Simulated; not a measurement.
**Which start gave this state of Fe3Se4?**

System: Fe3Se4, the coordinates of a database entry, unrelaxed (space group C2/m); the cell holds 7 atoms. Forces or pressure are large there, so the entry is far from the computed equilibrium and may be faulty or of a sample under other conditions, or the chosen U doesn't suit it. Source: COD entry 1527086; it may be a high-temperature, high-pressure or metastable form.

```xyz
7
Lattice="6.3518 -1.7705 0.0000 6.3518 1.7705 0.0000 -2.8599 0.0000 5.5100" Properties=species:S:1:pos:R:3 pbc="T T T"
Se    5.0529    0.0000    5.2219
Se    4.7909    0.0000    0.2882
Fe    7.3295    0.0000    4.4091
Fe    2.5143    0.0000    1.1009
Se    0.3917    0.0000    2.6156
Se    9.4521    0.0000    2.8944
Fe    4.9219    0.0000    2.7550
```

Site labels below count the atoms in this order, from 1.

The calculation used an electronic-structure code, DFT, PBE+U, PAW, plane waves, scalar-relativistic.

```
Hubbard term (Dudarev form) : U − J = 4.2 eV on Fe d, on Löwdin-orthonormalised all-electron atomic orbitals
Plane-wave cutoff           : 420 eV
k-point mesh                : 6×6×4 (Γ-centred)
Occupations                 : Fermi–Dirac smearing, 0.1 eV
Valence electrons           : 112
```

The total moment includes the space between the atomic spheres.

A static U favours moments and orbital order; the result depends on U and need not be the measured state.

The mesh is too coarse to rank close states of a metal with certainty: differences of some tens of meV/atom may change, at times in sign.

“Plain SCF” means no search for lower states.

One run gave this history:

| iteration | Harris–Foulkes energy + 35338 (eV) | largest residual (eV) | M (μB) | absolute moment (μB) |
| --- | --- | --- | --- | --- |
| 1 | 0.8920 | 2.98e+02 | 0.00 | 0.00 |
| 2 | 25.7902 | 3.40e+01 | 0.00 | 0.00 |
| 3 | 31.2735 | 6.70e+00 | 0.00 | 0.00 |
| 4 | 29.3287 | 1.56e+02 | 0.00 | 0.00 |
| 5 | 32.4495 | 6.01e+00 | 0.00 | 0.00 |
| 6 | 32.9178 | 2.24e+00 | 0.00 | 0.00 |
| 9 | 28.8753 | 1.01e+01 | 8.46 | 8.70 |
| 13 | 26.5347 | 1.24e-01 | 9.98 | 10.32 |
| 17 | 25.5185 | 1.12e-02 | 10.02 | 10.65 |
| 21 | 25.4649 | 2.55e-03 | 10.02 | 10.63 |
| 25 | 25.4349 | 2.48e-04 | 10.02 | 10.63 |
| 29 | 25.4091 | 1.43e-03 | 10.01 | 10.61 |
| 33 | 25.3979 | 5.20e-04 | 10.01 | 10.60 |
| 37 | 25.3913 | 2.04e-04 | 10.01 | 10.60 |
| 41 | 25.3906 | 1.17e-03 | 10.01 | 10.60 |
| 45 | 25.3832 | 1.54e-04 | 10.01 | 10.59 |
| 49 | 25.3434 | 1.04e-05 | 10.01 | 10.62 |
| 53 | 25.3434 | 7.35e-09 | 10.01 | 10.62 |

It ended ferromagnetic, site moments Se1 -0.06, Se2 -0.06, Fe3 3.22, Fe4 3.22, Se5 -0.05, Se6 -0.05, Fe7 3.27 μB, total 10.01 μB per cell, no gap on the k-mesh.

**Question.** These set-ups ended in different states. Which one gave the run above?
A. parallel moments, plain SCF [Fe3 4.00, Fe4 4.00, Fe7 4.00 μB]
B. opposed moments +--, plain SCF [Fe3 4.00, Fe4 -4.00, Fe7 -4.00 μB]
C. parallel moments scaled by 0.03, plain SCF [Fe3 0.12, Fe4 0.12, Fe7 0.12 μB]
D. spin on, no moments given (the program may seed its own), plain SCF

**Answer.** D. The others ended as follows, with energies against this run: “parallel moments scaled by 0.03, plain SCF” magnetic with very unequal moments on like atoms, +123 meV/atom; “parallel moments, plain SCF” ferromagnetic, +12.1 meV/atom; “opposed moments +--, plain SCF” ferrimagnetic, +11.9 meV/atom.

Timing: 4 timed runs behind this (inputs of 7 atoms) needed 22 s to 2.2 min of wall time each, on 2 threads of AMD EPYC 9R45 (Zen 5). Launch command: `dft run input.yaml --threads 2 --pin off --max-ram 5120MiB --backend cpu --events-out ev --progress --plain --runs-dir out`. The hosts were shared with other jobs. The program was a development build.
